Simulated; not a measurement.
**KTiS2 (R-3m): compressed by 3 % along z at fixed volume; anisotropy by the force theorem**

Theory: DFT, PBE, PAW with the program's default frozen-core files, scalar-relativistic.

Command: `dft run input.yaml --threads 2 --pin off --max-ram 6144MiB --backend cpu --events-out ev --progress --plain --runs-dir out`

```yaml
crystal:
  lattice:
    - [1.859381044, 1.0735141463, 7.0779640425]
    - [-1.859381044, 1.0735141463, 7.0779640425]
    - [0.0, -2.1470282926, 7.0779640425]
  atoms:
    - { symbol: K, position: [0.5, 0.5, 0.5] }
    - { symbol: Ti, position: [0.0, 0.0, 0.0], spin: 0.7 }
    - { symbol: S, position: [0.729474, 0.729474, 0.729474] }
    - { symbol: S, position: [0.270526, 0.270526, 0.270526] }
magnetization:
  spin_polarized: true
kpoints:
  mp_grid: { grid: [8, 8, 8] }
scf:
  occupations: { method: fermi_dirac, width: 0.05 }
  lower_state_search: "off"
hamiltonian:
  xc: pbe
  pseudopotentials: { kind: paw }
output:
  eigenvalues: false
  eigenstates:
    nscf_kmesh: { grid: [12, 12, 12] }
    top_band: c62
    magnetocrystalline_anisotropy:
      directions: [[0.0, 0.0, 1.0], [1.0, 0.0, 0.0], [0.8660254, 0.5, 0.0]]
  write_density: true
  write_potential: true
  elf: true
  volumetric_format: npy
```

Log:

```
settings of this run that can trade accuracy for cost: output.eigenvalues: false. Do not mix this run's numbers with those of runs without the same settings; the input reference describes each key
basis.fft_grid_basis auto: the FFT boxes are laid along the combinations [[1, -1, 0], [0, 1, 0], [0, -1, 1]] of the cell's own vectors, 3.719, 7.396 and 3.719 Å long. The dense box has 25×50×25 points. Along the cell's own vectors, as sized, it would have 50×50×50, 4.00 times as many. Of the 12 symmetry operations that the crystal satisfies within crystal.symmetry.tolerance (time reversal apart; o …
Engine: dft
Pseudopotentials: kind: paw
Pseudopotential: K, paw, valence charge 9, recommended cutoff 420 eV (normal), K.paw
Pseudopotential: Ti, paw, valence charge 12, recommended cutoff 420 eV (normal), Ti.paw
Pseudopotential: S, paw, valence charge 6, recommended cutoff 420 eV (normal), S.paw
Functional definition: PBE
  parameter kappa = 0.804
  parameter beta = 0.06672455060314922
  exchange = pbe_x(kappa = kappa, mu = beta*pi^2/3)
  correlation = pbe_c(beta = beta)
Crystal: 4 atoms, lattice volume = 84.769 Å³
Basis set: ecut = 420 eV, 1679 PW (Γ), FFT grids on a1−a2, a2, −a2+a3
Bands: 21, of which v1, the nominal top of the filled ones, is band 17 counted from 1 (16 counted from 0)
Symmetry: 12 space group operations
Space group: R-3m (ITA 166), of the structure as read, at distance tolerance 4.4e-5 Å
Magnetic group: BNS 166.97 (UNI 1327), of the structure as read, at distance tolerance 4.4e-5 Å
k-points: 65 of 512
Non-local potential: K, projectors of the file, l = 0: 3, l = 1: 2, l = 2: 2
Non-local potential: Ti, projectors of the file, l = 0: 3, l = 1: 2, l = 2: 3, l = 3: 1
Non-local potential: S, projectors of the file, l = 0: 2, l = 1: 2, l = 2: 2
PAW form: soft (Blöchl's): semilocal exchange-correlation on the pseudo side does not see the compensation charge
PAW one-centre angular grid: K, 110 points (default); XC on 64 Gauss nodes
PAW one-centre angular grid: Ti, 590 points (default); XC on 64 Gauss nodes
PAW one-centre angular grid: S, 110 points (default); XC on 64 Gauss nodes
Initial density: superposition of atomic densities (chi_scale 0.1, normalization cell, long waves kept (reshape's long-wave potential 0.19 eV rms))
Starting moments: Σ|m| = 0.7 μB on 1 of 4 sites
Initial wavefunctions: pseudopotential atomic-orbital guess
Functional: x = pbe(κ = 0.804, μ = 0.2195149727645171), c = pbe(β = 0.06672455060314922)
SCF iter   1: F=—  HF=-5848.344446 eV  |F-HF|=—  |Δ(HF+E_count)|=         —  Δρ=3.75e-2 (↑3.75e-2 ↓2.03e-2)  dr2=8.59e0  dr2_m=1.41e-1  M=0.338 μB ∫|m|=0.384 μB  β_m=0.30  ethr=3.10e-3  ⟨swp⟩=6.7  Hψ=14688  notcnv=0
preconditioner: auto → Kerker (q_TF=auto, 2.331 Å⁻¹)  [metal: Δε(μ)=0.014 eV  Ē_g=10.648 eV  σ=0.050 eV  W_gap=0.07  n_scr=22 (ndim 8)  ℏωp=19.3 eV  f_vac=0.000  D(μ)=2.56/eV (n_scr^D=22)]
spin=Collinear: Kerker preconditioning applied to the charge; magnetization (m = ρ↑ − ρ↓) channel mixes plain (no charge-response kernel on spin).
SCF iter   2: F=—  HF=-5847.569643 eV  |F-HF|=—  |Δ(HF+E_count)|=   7.75e-1  Δρ=1.71e-2 (↑1.71e-2 ↓1.45e-2)  dr2=3.01e0  dr2_m=2.74e-2  M=0.494 μB ∫|m|=0.541 μB  β_m=0.30  ethr=3.10e-3  ⟨swp⟩=3.7  Hψ=6152  notcnv=0
[...]
SCF iter  13: F=—  HF=-5846.984701 eV  |F-HF|=—  |Δ(HF+E_count)|=   9.34e-8  Δρ=8.13e-6 (↑8.13e-6 ↓4.21e-6)  dr2=1.10e-7  dr2_m=1.79e-8  M=0.985 μB ∫|m|=1.106 μB  β_m=0.94  ethr=1.48e-8  ⟨swp⟩=2.0  Hψ=3583  notcnv=0
[...]
Magnetocrystalline anisotropy: 0 of 189 k-points coupled
Magnetocrystalline anisotropy: 64 of 189 k-points coupled
Magnetocrystalline anisotropy: 128 of 189 k-points coupled
Magnetocrystalline anisotropy: 189 of 189 k-points coupled
SCF converged after 15 iterations
Magnetization: 0.9851 μB (16.9926 up, 16.0074 down)
Absolute magnetization: 1.1060 μB (∫|ρ↑−ρ↓|, with the PAW one-centre terms)
Spin contamination: 0.0103 ħ² per cell (⟨S²⟩ above its minimum at these occupations)
Per-site moments (μB) at R_I (Å): [(0.003682067815805981, 1.269618823173383), (0.7458868208214432, 1.0426003543423168), (-0.016348005004682895, 1.0426003543423168), (-0.016348005004682812, 1.0426003543423175)]
Free energy (F): -5846.984701 eV
Harris-Foulkes:  -5846.984701 eV  (|F-HF|=3.15e-10)
Internal energy: -5846.969769 eV  (E = F + TS)
E sigma→0 (E₀):  -5846.977235 eV
Entropy (-TS):   -0.014932 eV (-3.733 meV/atom)
Fermi energy:    8.338705 eV
--- Per-component energies (eV) ---
  E_band       = -288.730158
  E_kinetic    = 741.415669
  E_local      = -1957.722726  (includes V_loc(G=0)·N_el)
  E_nonlocal   = 77.225651
  E_hartree    = 761.671710
  E_xc         = -428.753621
  E_vxc        = -464.247623  (∫ρ·V_xc dr)
  E_paw        = -3029.646885  (= ΣΔE_a)
  E_vpaw       = -208.744273  (= ΣTr[D̂ρ^β])
  E_aug_tail   = 0.000117  (compensation charges beyond the density's cutoff)
  E_ewald      = -2011.159684
  E_smearing   = -0.014932  (= −TS)
  E_closure    = 0.000000  (closes the sum)
  Σ components = -5846.984701   (vs F -5846.984701, Δ=0.00e0)
--- Band table (eV; the first three rows and the last of 130) ---
  k-point 0 ↑: bands = ["-49.9129", "-26.1528", "-26.1528", "-26.1199", "-22.5117", "-6.3497", "-5.8554", "-5.8554", "-5.6096", "-3.9991", "2.9687", "4.6084", "4.6084", "6.4171", "6.8315", "6.8315", "7.9898", "7.9898", "8.4993", "10.5438", "10.5438"]
  k-point 1 ↑: bands = ["-49.9124", "-26.1604", "-26.1545", "-26.1185", "-22.5035", "-6.3050", "-5.9976", "-5.8719", "-5.4063", "-4.0361", "3.1546", "4.3444", "4.6618", "5.9209", "6.4501", "6.4685", "8.0861", "8.3268", "8.6923", "10.2065", "10.4855"]
  k-point 2 ↑: bands = ["-49.9111", "-26.1788", "-26.1588", "-26.1152", "-22.4836", "-6.2238", "-6.1732", "-5.9114", "-5.0290", "-4.1161", "3.5264", "3.8877", "4.6481", "4.7861", "5.9072", "6.2524", "7.9996", "8.6690", "8.9751", "10.0184", "10.4895"]
  k-point 64 ↓: bands = ["-49.1174", "-25.4268", "-25.4268", "-25.1790", "-22.5096", "-6.5471", "-5.8517", "-5.8517", "-4.9616", "-4.4915", "3.6385", "4.7749", "4.7749", "5.4662", "6.7104", "6.7104", "8.8961", "8.8961", "9.5964", "11.0516", "11.0516"]
settings of this run that can trade accuracy for cost: output.eigenvalues: false. Do not mix this run's numbers with those of runs without the same settings; the input reference describes each key
```

magnetocrystalline_anisotropy.tsv:

```
# direction_x	direction_y	direction_z	energy_mev	energy_tetrahedra_mev	beyond_first_order_mev	atom_0_mev	atom_1_mev	atom_2_mev	atom_3_mev	spread_mev	spread_tetrahedra_mev	orbital_0_along_direction_mub	orbital_1_along_direction_mub	orbital_2_along_direction_mub	orbital_3_along_direction_mub
# format = dft-magnetocrystalline-anisotropy/3
# nscf_kmesh_grid = 12 12 12
# nscf_kmesh_shift = 0 0 0
# n_bands = 79
# occupation_method = fermi_dirac
# smearing_width_ev = 0.05
# xc_rung = gga
# a1_ang = 1.8594 1.0735 7.078
# a2_ang = -1.8594 1.0735 7.078
# a3_ang = 0 -2.147 7.078
# atom = 0 K 0.5 0.5 0.5
# atom = 1 Ti 0 0 0
# atom = 2 S 0.72947 0.72947 0.72947
# atom = 3 S 0.27053 0.27053 0.27053
# kernel_functional = own
# kernel_scale = 1.1762
# goldstone_residual = 0.036287
# bands_end_over_fermi_ev = 35.82
# easy_direction_run = 2
# easy_direction_tetrahedra = 2
0	0	1	0	0	3.2487e-06	0	0	0	0	0	0	1.0416e-05	-0.0093978	-0.00016049	-0.00016049
1	0	0	-0.03915	-0.038901	4.6809e-06	0.00048479	-0.034482	-0.0025456	-0.0025456	0.0018867	0.004656	-1.1826e-05	-0.02135	-0.00030774	-0.00030774
0.86603	0.5	0	-0.03915	-0.038901	4.6809e-06	0.00048479	-0.034482	-0.0025456	-0.0025456	0.001887	0.0046563	-1.1826e-05	-0.02135	-0.00030774	-0.00030774
```

Site moments (μB): K1 0.00, Ti2 0.75, S3 -0.02, S4 -0.02. Cell moment 0.99 μB.

The magnetic group in the log treats spin as a scalar label, without spin–orbit coupling.

The runs typed with the search for lower states off end where their start leads. The magnetic state is the one that this cell and start allow. It needn't be the compound's measured order, which may need a larger cell or be absent.

It took 71 s on 2 threads of Intel(R) Xeon(R) Platinum 8488C (Sapphire Rapids), on a shared host, peak memory 1.4 GiB.
